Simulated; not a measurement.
Free-standing chains of the atoms of SnSb, named by their start (strip: triangular double chain, ladder: square double chain); atoms and period are relaxed, and energies count from relaxed bulk SnSb (Fm-3m, 29.65 Å³/atom, gap on the mesh 0.00 eV).

The calculation used DFT PBE, scalar-relativistic, plane waves, PAW.

Cutoff 420 eV; k points 1×1×12 on the computed 2-atom cell (Γ-centred); Gaussian smearing, width 0.05 eV; collinear spin from starting moments 0.5 0.5 μB.

Start (dimerised chain):

```yaml
crystal:
  lattice:
    - [9.00000, 0.00000, 0.00000]
    - [0.00000, 9.30000, 0.00000]
    - [0.00000, 0.00000, 5.57129]
  atoms:
    - { symbol: Sn, position: [0.50000, 0.50000, 0.00000] }
    - { symbol: Sb, position: [0.50000, 0.50000, 0.46500] }
```

What does the relaxation give?

The free energy falls by 37 meV/atom.

| Property | Result |
| --- | --- |
| excess energy (eV per host atom) | 1.118 |
| period (Å) | 5.478 |
| gap on the mesh (eV) | 0 |
| highest filled level or Fermi level under vacuum (eV) | 4.86 |
| size of the moment (μB per cell) | 0.17 |

Relaxed structure:
```yaml
crystal:
  lattice:
    - [9.00000, 0.00000, 0.00000]
    - [0.00000, 9.30000, 0.00000]
    - [0.00000, 0.00000, 5.47790]
  atoms:
    - { symbol: Sn, position: [0.50000, 0.50000, 0.98252] }
    - { symbol: Sb, position: [0.50000, 0.50000, 0.48248] }
```

Spin-orbit coupling is left out, which matters for the bands of heavy elements.

Each run keeps its start's symmetry and one magnetic start, so lower states can exist.

Time: 56 s on 2 threads of Arm Neoverse V1, with other jobs on the host, peak memory 0.65 GiB.